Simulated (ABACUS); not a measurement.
# BP (P6_3mc) in ABACUS: equation of state, part 2 of 2

ABACUS 3.10.1. Earlier steps stand in the parts before.

**3. Equation of state, PBE, 11.18 Å³/atom (volume scaled by 0.96)**

Contents of INPUT:

```
INPUT_PARAMETERS
suffix              BP
calculation         scf
basis_type          pw
pseudo_dir          ./
symmetry            1
dft_functional      pbe
ecutwfc             76
pseudo_rcut         10
nspin               1
nbands              12
ks_solver           dav
smearing_method     fd
smearing_sigma      0.00367493
scf_thr             1e-08
scf_nmax            100
mixing_type         broyden
mixing_beta         0.7
cal_force           1
cal_stress          1
kpar                4
```

Contents of STRU:

```
ATOMIC_SPECIES
P 30.9738 P.upf
B 10.8100 B.upf

LATTICE_CONSTANT
1.8897261246

LATTICE_VECTORS
3.1452250074 0.0000000000 0.0000000000
-1.5726125038 2.7238447571 0.0000000000
0.0000000000 0.0000000000 5.2185772855

ATOMIC_POSITIONS
Direct

P
0.0
2
0.3333333333 0.6666666667 0.3745926600 1 1 1
0.6666666667 0.3333333333 0.8745926600 1 1 1

B
0.0
2
0.3333333333 0.6666666667 0.0004073400 1 1 1
0.6666666667 0.3333333333 0.5004073400 1 1 1
```

Contents of KPT:

```
K_POINTS
0
Gamma
10 10 5 0 0 0
```

Potentials or basis: PseudoDojo NC SR 0.4.1 PBE standard, plane waves.

Run with:

```bash
$ OMP_NUM_THREADS=1 mpirun -np 4 abacus > log
```

running log:

```text
ABACUS v3.10.1

               Atomic-orbital Based Ab-initio Computation at UStc

 ------------------------------------------------------------------------------------

 READING GENERAL INFORMATION
                           global_out_dir = OUT.BP/
                           global_in_card = INPUT
                               pseudo_dir = ./
                              orbital_dir =
                                    DSIZE = 4
                                    GSIZE = 1
[... 5 lines left out ...]

 READING ATOM TYPE 1
                               atom label = P
                      L=0, number of zeta = 1
                      L=1, number of zeta = 1
[... 429 lines left out ...]
       4        2.71480      0.0120000
       5        3.50999      0.0120000
       6        5.65394      0.0120000
       7        5.74079      0.0120000
       8        8.03278      0.0120000
       9        11.3026    2.65955e-08
      10        13.9105    5.93201e-31
      11        14.6637    1.70179e-37
      12        15.0001    2.03674e-40

[... levels at 5 further k points ...]

------------------------------------------------------------------------------------------
 TOTAL-FORCE (eV/Angstrom)
------------------------------------------------------------------------------------------
                        P1         0.0000000000         0.0000000000        -0.0296145406
                        P2         0.0000000000         0.0000000000        -0.0296145406
                        B1         0.0000000000         0.0000000000         0.0296145406
                        B2         0.0000000000         0.0000000000         0.0296145406
------------------------------------------------------------------------------------------

----------------------------------------------------------------
 TOTAL-STRESS (KBAR)
----------------------------------------------------------------
        89.7690204114         0.0000000033         0.0000000000
         0.0000000033        89.7690204066         0.0000000000
        -0.0000000000         0.0000000000        87.8181391382
----------------------------------------------------------------
 TOTAL-PRESSURE: 89.118727 KBAR

 --------------------------------------------
 !FINAL_ETOT_IS -538.5101655702191010 eV
 --------------------------------------------
```

Results:

```
Free energy            : -538.5102 eV
Pressure               : 8.9 GPa
Largest force          : 0.030 eV/Å
Band gap on the k mesh : 1.01 eV, indirect (least direct gap 2.77 eV)
```

Caveat: there are fewer bands than atomic start orbitals, so a level may be missed at k points of high symmetry; an odd mesh through Γ misses points on the zone boundary, where band edges often lie.

**4. Equation of state, PBE, 11.41 Å³/atom (volume scaled by 0.98)**

INPUT is that of step 3.

Edit STRU of step 3 so:

```diff
@@ -8,5 +8,5 @@
 LATTICE_VECTORS
-3.1452250074 0.0000000000 0.0000000000
--1.5726125038 2.7238447571 0.0000000000
-0.0000000000 0.0000000000 5.2185772855
+3.1669168998 0.0000000000 0.0000000000
+-1.5834584500 2.7426304870 0.0000000000
+0.0000000000 0.0000000000 5.2545686110
```

KPT is that of step 3.

Run with:

```bash
$ OMP_NUM_THREADS=1 mpirun -np 4 abacus > log
```

Results (log left out):

| Property | Result |
| --- | --- |
| Free energy | -538.5507 eV |
| Pressure | 5.0 GPa |
| Largest force | 0.017 eV/Å |
| Band gap on the k mesh | 1.10 eV, indirect (least direct gap 2.76 eV) |

Caveat: there are fewer bands than atomic start orbitals, so a level may be missed at k points of high symmetry; an odd mesh through Γ misses points on the zone boundary, where band edges often lie.

**5. Equation of state, PBE, 11.64 Å³/atom**

INPUT is that of step 4.

Edit STRU of step 4 so:

```diff
@@ -8,5 +8,5 @@
 LATTICE_VECTORS
-3.1669168998 0.0000000000 0.0000000000
--1.5834584500 2.7426304870 0.0000000000
-0.0000000000 0.0000000000 5.2545686110
+3.1883156361 0.0000000000 0.0000000000
+-1.5941578181 2.7611623362 0.0000000000
+0.0000000000 0.0000000000 5.2900735300
```

KPT is that of step 4.

Run with:

```bash
$ OMP_NUM_THREADS=1 mpirun -np 4 abacus > log
```

The run converged. Its results:

| Quantity | Value |
| --- | --- |
| Free energy | -538.5698 eV |
| Pressure | 1.5 GPa |
| Largest force | 0.005 eV/Å |
| Band gap on the k mesh | 1.18 eV, indirect (least direct gap 2.75 eV) |

Caveat: there are fewer bands than atomic start orbitals, so a level may be missed at k points of high symmetry; an odd mesh through Γ misses points on the zone boundary, where band edges often lie.

**6. Equation of state, PBE, 11.88 Å³/atom (volume scaled by 1.02)**

INPUT is that of step 5.

Edit STRU of step 5 so:

```diff
@@ -8,5 +8,5 @@
 LATTICE_VECTORS
-3.1883156361 0.0000000000 0.0000000000
--1.5941578181 2.7611623362 0.0000000000
-0.0000000000 0.0000000000 5.2900735300
+3.2094309245 0.0000000000 0.0000000000
+-1.6047154623 2.7794487124 0.0000000000
+0.0000000000 0.0000000000 5.3251081505
```

KPT is that of step 5.

Potentials or basis: PseudoDojo NC SR 0.4.1 PBE standard, plane waves.

Run with:

```bash
$ OMP_NUM_THREADS=1 mpirun -np 4 abacus > log
```

The run converged. Its results:

* Free energy: -538.5693 eV
* Pressure: -1.7 GPa
* Largest force: 0.007 eV/Å
* Band gap on the k mesh: 1.22 eV, indirect (least direct gap 2.74 eV)

Caveat: there are fewer bands than atomic start orbitals, so a level may be missed at k points of high symmetry; an odd mesh through Γ misses points on the zone boundary, where band edges often lie.

**7. Equation of state, PBE, 12.11 Å³/atom (volume scaled by 1.04)**

INPUT is that of step 6.

Edit STRU of step 6 so:

```diff
@@ -8,5 +8,5 @@
 LATTICE_VECTORS
-3.2094309245 0.0000000000 0.0000000000
--1.6047154623 2.7794487124 0.0000000000
-0.0000000000 0.0000000000 5.3251081505
+3.2302719691 0.0000000000 0.0000000000
+-1.6151359846 2.7974975864 0.0000000000
+0.0000000000 0.0000000000 5.3596877438
```

KPT is that of step 6.

Run with:

```bash
$ OMP_NUM_THREADS=1 mpirun -np 4 abacus > log
```

Hardware: 4 MPI ranks of Intel Xeon Platinum 8559C (Emerald Rapids), shared host.

It converged, with:

| Item | Value |
| --- | --- |
| Free energy | -538.5512 eV |
| Pressure | -4.6 GPa |
| Largest force | 0.017 eV/Å |
| Band gap on the k mesh | 1.25 eV, indirect (least direct gap 2.74 eV) |

Caveat: there are fewer bands than atomic start orbitals, so a level may be missed at k points of high symmetry; an odd mesh through Γ misses points on the zone boundary, where band edges often lie.

**8. Equation of state, PBE, 12.34 Å³/atom (volume scaled by 1.06)**

INPUT is that of step 7.

Edit STRU of step 7 so:

```diff
@@ -8,5 +8,5 @@
 LATTICE_VECTORS
-3.2302719691 0.0000000000 0.0000000000
--1.6151359846 2.7974975864 0.0000000000
-0.0000000000 0.0000000000 5.3596877438
+3.2508475045 0.0000000000 0.0000000000
+-1.6254237523 2.8153165228 0.0000000000
+0.0000000000 0.0000000000 5.3938268027
```

KPT is that of step 7.

Run with:

```bash
$ OMP_NUM_THREADS=1 mpirun -np 4 abacus > log
```

Hardware: 4 MPI ranks of Intel Xeon Platinum 8559C (Emerald Rapids), shared host.

Results (log left out):

```yaml
Free_energy: -538.5169 eV
Pressure: -7.2 GPa
Largest_force: 0.027 eV/Å
Band_gap_on_the_k_mesh: 1.28 eV, indirect (least direct gap 2.74 eV)
```

Caveat: there are fewer bands than atomic start orbitals, so a level may be missed at k points of high symmetry; an odd mesh through Γ misses points on the zone boundary, where band edges often lie.

**9. Equation of state, PBE**

Potentials or basis: PseudoDojo NC SR 0.4.1 PBE standard, plane waves.

No new run: the results of the series are fitted here.

What came out:

* Equilibrium volume: 11.75 Å³/atom
* Bulk modulus at fixed shape and positions: 162 GPa
* Pressure derivative of the bulk modulus: 3.8

Energy against volume, from the lowest point:
| volume (Å³/atom) | energy (meV/atom) |
| --- | --- |
| 10.944 | 30.94 |
| 11.177 | 14.90 |
| 11.410 | 4.77 |
| 11.643 | 0.00 |
| 11.876 | 0.11 |
| 12.108 | 4.65 |
| 12.341 | 13.22 |

Caveat: the cell was scaled at fixed shape and fractional positions, which overstates the stiffness of a crystal with free parameters, most of all of layers and chains.
